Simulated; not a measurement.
Which way does HgBr + AgI ⇌ HgI + AgBr run?

Plane-wave DFT with scalar-relativistic PAW potentials, cutoff 420 eV, Γ-centred meshes chosen by cell and gap, Gaussian smearing with energies taken to zero width. Every cell was relaxed (cell and atoms) in a run of its own, within the symmetry of its start. Functional: PBE+D3(BJ).

Total energies hold large constants for each element; a whole number of eV per atom of each element is taken off below, which cancels in a balanced reaction.

| compound | lowest structure computed | structures tried | V (Å³/atom) | gap on mesh (eV) | E (eV per formula unit, common shift removed) |
| --- | --- | --- | --- | --- | --- |
| HgBr | I4/mmm | 1 | 30.50 | 1.91 | -2.0434 |
| AgI | P4/nmm | 3 | 30.09 | 1.25 | -0.6545 |
| HgI | I4/mmm | 1 | 34.86 | 1.26 | -1.5161 |
| AgBr | Fm-3m | 1 | 23.54 | 0.67 | -1.0803 |

Task: Work out the reaction energy at 0 K.

Result: ΔE = E(HgI) + E(AgBr) − E(HgBr) − E(AgI) = 0.102 eV, or 10 kJ per mole of reaction (25 meV/atom). The left side is lower: Hg takes Br and Ag takes I. All four are computed as solids; where they are solids at ordinary conditions entropy changes little. A lower structure that wasn't tried would shift the value, and mixed crystals may lie lower than either side. This functional puts AgI lowest in P4/nmm, which isn't its usual phase at room temperature.

Spin-orbit coupling is left out, which matters for the bands of heavy elements.

Run times: 4 timed runs behind this (PBE+D3(BJ) cell relaxation; inputs of 2 to 4 atoms) took 6.3 to 63 s of wall time each, on 1 to 4 threads of various AMD EPYC and Arm Neoverse processors. Launch command of the longest: `dft run input.yaml --threads 1 --pin off --max-ram 2560MiB --backend cpu --events-out ev --progress --plain --runs-dir out`. The hosts were shared, so the times are rough. The program was a development build.
